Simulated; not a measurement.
Method: DFT PBE, scalar-relativistic, plane waves, PAW. Settings: cutoff 420 eV, Γ-centred meshes spaced at most about 0.3 Å⁻¹, and about 0.25 Å⁻¹ or finer for metals (2π included), Gaussian smearing. Spin is collinear.

These are static total energies at zero pressure.

Question: Which of these relaxed structures of Fe2O3 is the lowest in energy?
A.
(parallel moments up to 0.9 μB)
```xyz
10
Lattice="2.3863 1.3777 4.4362 -2.3863 1.3777 4.4362 0.0000 -2.7555 4.4362" Properties=species:S:1:pos:R:3 pbc="T T T"
Fe    0.0000    0.0000   11.2521
Fe    0.0000    0.0000    8.7106
Fe    0.0000    0.0000    2.0564
Fe    0.0000    0.0000    4.5979
O    -0.7473    1.4612    5.5452
O    -0.8918   -1.3777    5.5452
O    -1.6390    0.0834    7.7633
O     0.8918    1.3777    7.7633
O     0.7473   -1.4612    7.7633
O     1.6390   -0.0834    5.5452
```

B.
(parallel moments up to 3.0 μB)
```xyz
5
Lattice="3.6929 0.0000 0.0000 0.0000 3.6929 0.0000 0.0000 0.0000 3.6929" Properties=species:S:1:pos:R:3 pbc="T T T"
Fe    1.8465    1.8465    1.8465
Fe    0.0000    0.0000    0.0000
O     1.8465    0.0000    0.0000
O     0.0000    1.8465    0.0000
O     0.0000    0.0000    1.8465
```

C.
(opposed moments near 3.3 μB)
```xyz
10
Lattice="2.5042 1.4458 4.6209 -2.5042 1.4458 4.6209 0.0000 -2.8916 4.6209" Properties=species:S:1:pos:R:3 pbc="T T T"
Fe    0.0000    0.0000    8.9274
Fe    0.0000    0.0000    4.9352
Fe    0.0000    0.0000   11.8672
Fe    0.0000    0.0000    1.9954
O    -0.9524   -1.4457    5.7764
O     0.9524    1.4457    8.0862
O     1.7282   -0.1020    5.7764
O    -0.7758    1.5477    5.7764
O    -1.7282    0.1020    8.0862
O     0.7758   -1.5477    8.0862
```

Answer: C. The next of these, A, lies 89 meV/atom higher. Forms: C corundum type, R-3c; A corundum type, R-3c; B Pm-3m. Counting O atoms around Fe (those within 1.25 times the shortest such distance or 1.15 times the sum of covalent radii; a plus sign parts nearer from farther groups; the shortest distance is added where it is long for a bond; a slash parts the counts of unlike sites): C has Fe 3+3; A has Fe 6; B has Fe 6/12 from 2.6 Å. Origin: A, reached from a Materials Project cell, among other starts; B, invented; C, reached from a measured cell (COD).

In such compounds of Fe a zero gap at this level may well be an artefact, since no Hubbard U is applied. The magnetic state reached may not be the lowest. Cells relaxed within their symmetry can be saddle points. Some candidate types were left out of the draw beforehand, so a known form may be missing.
